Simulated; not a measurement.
A run of the program is set up as follows.

input.yaml

```yaml
crystal:
  lattice:
    - [0.0, 2.861, 2.861]
    - [2.861, 0.0, 2.861]
    - [2.861, 2.861, 0.0]
  atoms:
    - { symbol: Mn, position: [0.75, 0.75, 0.75], spin: 4.0 }
    - { symbol: Mn, position: [0.25, 0.25, 0.25], spin: 4.0 }
    - { symbol: Mn, position: [0.5, 0.5, 0.5], spin: 4.0 }
    - { symbol: Si, position: [0.0, 0.0, 0.0] }
hamiltonian:
  xc: pbe
  pseudopotentials: { kind: paw }
  dispersion: d3bj
magnetization:
  spin_polarized: true
kpoints:
  mp_grid: { grid: [8, 8, 8] }
scf:
  occupations: { method: fermi_dirac, width: 0.05 }
output:
  forces: true
  stress: true
relax:
  f_tol: 0.01
  max_steps: 40
  cell: { stress_tol: 0.05 }
```

Potentials or basis: built-in PAW.

The run is started by

```console
$ dft run input.yaml --threads 2 --pin off --max-ram 5632MiB --backend cpu --events-out ev --progress --plain --runs-dir out
```

Question: Predict the relaxed cell.

Answer: a = 3.951 Å, b = 3.951 Å, c = 3.951 Å, α = 60.00°, β = 60.00°, γ = 60.00°.

Question: Estimate the space group after relaxing (to 0.05 Å).

Answer: Fm-3m (No. 225).

Question: What does it give for the absolute moment?

Answer: 3.89 μB per cell.

The path:
| step | energy change (eV) | largest force (eV/Å) | volume (Å³) |
| --- | --- | --- | --- |
| 1 | 0.0000 | 0.0000 | 46.84 |
| 2 | -0.1294 | 0.0000 | 44.68 |
| 3 | -0.1466 | 0.0000 | 43.50 |
| 4 | -0.1468 | 0.0000 | 43.62 |
| 5 | -0.1457 | 0.0000 | 43.62 |

Caveat: the plane-wave basis is chosen anew once the cell has moved, so the energies of steps on either side of that aren't comparable; the starting moments weren't kept.

The PBE+D3(BJ) cell relaxation behind this (4 atoms in its input) took 15 s (wall time) on 2 threads of Intel Xeon Platinum 8375C (Ice Lake), with a peak memory of 0.47 GiB. The host was shared, so the time is rough. The program was a development build.
